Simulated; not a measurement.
# TaN: stress in a strained cell

TaN is deformed so: equal xx and yy strain of +2 %. What stress and forces result, by LAPW, PAW and all-electron datasets made for the crystal?

Method: DFT PBE, scalar-relativistic.

## (1) Starting point

The structure is hexagonal, space group P-62m (No. 189). The conventional cell has a = 5.196 Å, b = 5.196 Å, c = 2.911 Å, α = 90.00°, β = 90.00°, γ = 120.00°. Ta (site symmetry -6) is surrounded by 6 N at 2.16 Å. Ta (site symmetry -62m) has 3 N at 2.04 Å as nearest neighbours. N (site symmetry m2m) is surrounded by 5 Ta at 2.04 to 2.16 Å.

Structure file:

```
CELL_PARAMETERS angstrom
5.19600 0.00000 0.00000
-2.59800 4.49987 0.00000
0.00000 0.00000 2.91100
ATOMIC_POSITIONS crystal
Ta 0.33333 0.66667 0.50000
Ta 0.66667 0.33333 0.50000
Ta 0.00000 0.00000 0.00000
N 0.39285 0.00000 0.00000
N 0.60715 0.60715 0.00000
N 0.00000 0.39285 0.00000
```

Atoms are numbered in the order of the input: Ta1, Ta2, Ta3, N4, N5, N6.

## (2) The deformed structure

Space group P-62m before, P-62m after.

## (3) All-electron LAPW

input.yaml

```yaml
crystal:
  lattice:
    - [5.2999208842, 0.0, 0.0]
    - [-2.6499604421, 4.5898661238, 0.0]
    - [0.0, 0.0, 2.911]
  atoms:
    - { symbol: Ta, position: [0.3333333333, 0.6666666667, 0.5] }
    - { symbol: Ta, position: [0.6666666667, 0.3333333333, 0.5] }
    - { symbol: Ta, position: [0.0, 0.0, 0.0] }
    - { symbol: "N", position: [0.39285, 0.0, 0.0] }
    - { symbol: "N", position: [0.60715, 0.60715, 0.0] }
    - { symbol: "N", position: [0.0, 0.39285, 0.0] }
kpoints:
  mp_grid: { grid: [6, 6, 9] }
  band_path:
    path:
      - [0.0, 0.0, 0.0]
      - [0.5, 0.0, 0.0]
      - [0.3333333333, 0.3333333333, 0.0]
      - [0.0, 0.0, 0.0]
      - [0.0, 0.0, 0.5]
      - [0.5, 0.0, 0.5]
      - [0.3333333333, 0.3333333333, 0.5]
      - [0.0, 0.0, 0.5]
      - [0.5, 0.0, 0.5]
    npoints: 5
scf:
  occupations: { method: fermi_dirac, width: 0.01 }
hamiltonian:
  xc: pbe
  pseudopotentials: { kind: all_electron, lapw: { basis_error: 0.001 } }
output:
  forces: true
  stress: true
  eigenvalues: true
```

Started as:

```bash
dft run input.yaml --threads 2 --pin off --max-ram 6144MiB --backend cpu --events-out ev --progress --plain --runs-dir out
```

## (4) PAW on the default files

input.yaml

```yaml
crystal:
  lattice:
    - [5.2999208842, 0.0, 0.0]
    - [-2.6499604421, 4.5898661238, 0.0]
    - [0.0, 0.0, 2.911]
  atoms:
    - { symbol: Ta, position: [0.3333333333, 0.6666666667, 0.5] }
    - { symbol: Ta, position: [0.6666666667, 0.3333333333, 0.5] }
    - { symbol: Ta, position: [0.0, 0.0, 0.0] }
    - { symbol: "N", position: [0.39285, 0.0, 0.0] }
    - { symbol: "N", position: [0.60715, 0.60715, 0.0] }
    - { symbol: "N", position: [0.0, 0.39285, 0.0] }
kpoints:
  mp_grid: { grid: [6, 6, 9] }
scf:
  occupations: { method: fermi_dirac, width: 0.01 }
hamiltonian:
  xc: pbe
  pseudopotentials: { kind: paw }
output:
  forces: true
  stress: true
  eigenvalues: true
  efg: { contact_densities: true }
  write_density: true
  write_potential: true
  elf: true
  volumetric_format: npy
```

## (5) Datasets made for this crystal

Edit input.yaml of step 4 so:

```diff
@@ -18,3 +18,3 @@
   xc: pbe
-  pseudopotentials: { kind: paw }
+  pseudopotentials: { kind: all_electron, datasets: crystal }
 output:
@@ -24,5 +24 @@
   efg: { contact_densities: true }
-  write_density: true
-  write_potential: true
-  elf: true
-  volumetric_format: npy
```

(Steps that only read results are left out.)

What does the calculation give? Wanted: pressure; largest shear or deviatoric stress.

The runs gave:

| quantity | value |
| --- | --- |
| pressure | LAPW -6.77, PAW -6.93, crystal datasets -6.77 GPa |
| largest shear or deviatoric stress (LAPW) | 4.63 GPa |

What this shows: The largest part of the stress beyond the pressure is 4.63 GPa in size, in the zz component; the atoms are carried along and not relaxed. No run of the undeformed cell stands beside it, so the pressure holds what the given cell had before the change. PAW: stress within 0.19 GPa of LAPW, forces within 8 meV/Å. Crystal datasets: stress within 0.01 GPa of LAPW, forces within 1 meV/Å. Spin-orbit coupling is left out, though the cell holds Ta; in elements this heavy it can shift bands and gaps by tenths of an eV.

**Sources of the measured values.**

The best established values are the cell and the density. A reference work gives a = 0.5181 nm and c = 0.2902 nm for hexagonal powder [7]. With three formula units, this cell reproduces the compiled densities of 14.4 g/cm³ [7] and 14.36 g/cm³ [6], both listed for the hexagonal form.

For the enthalpy of formation from the elements, two compilations give −251 kJ/mol [3] and −60.1 kcal/mol at 298.15 K [5], which are the same to within rounding. The compiled molar heat capacity is 9.7 cal/(mol K) at 293 K [2], or about 41 J/(mol K), and 45.4 J/(mol K) at 400 K [1].

A mean linear expansion coefficient of 3.6 × 10⁻⁶ /K between 0 and 1200 °C [11] and an elastic modulus of 587 GPa for ceramic material [9] are also compiled. Tantalum nitrides vary in nitrogen content, and the mononitride also occurs in other structures, including cubic δ-TaN. These two values therefore indicate magnitude and are not fine tests of a calculation on the ε phase.

Three values are doubtful for this phase. A compiled formation enthalpy of −51.2 kcal/mol at 298.15 K [4] is old, and is about 9 kcal/mol less negative than the value in [5]. A fit to X-ray reflectivity gave 12.0 ± 0.5 g/cm³ for a sputtered film about 15 nm thick on SiO₂/Si, annealed in vacuum at 700 °C, with a N/metal ratio of 0.7–1 [8]; this describes the film, not the ideal crystal. The Ta 4f₇/₂ binding energy of 23.2 eV, referenced to adventitious C 1s at 284.8 eV, was assigned to δ-TaN, a minority phase in a Ta₂N₃(O) film grown at 800 °C [10], and so belongs to another structure.

Sources

[1] a printed reference work, on enthalpies of phase change and heat capacities
[2] a printed reference work, on specific heat of refractory nitrides, aluminides and silicides
[3] a printed reference work, on thermochemical data of elements and inorganic compounds
[4] a printed reference work, on heats and free energies of formation of compounds
[5] a printed reference work, on standard thermochemical properties of inorganic compounds
[6] a printed reference work, on nitriding of steel and alloy nitride properties
[7] a printed reference work, on physical properties of tantalum compounds and intermetallics
[8] "Chemical Interaction of Hydrogen Radicals (H*) with Transition Metal Nitrides" (2023, doi:10.1021/acs.jpcc.3c04490)
[9] a printed reference work, on properties of hard compounds for cemented carbide tools
[10] "Metastable Ta2N3 with highly tunable electrical conductivity via oxygen incorporation" (2021, doi:10.1039/d1mh00017a)
[11] a printed reference work, on physical properties of refractory transition metal compounds

Cost: 3 timed runs behind this (inputs of 6 atoms) needed 7.1 s to 3.3 min of wall time each, on 2 threads of Arm Neoverse V1. The hosts were shared with other jobs. The program was a development build.
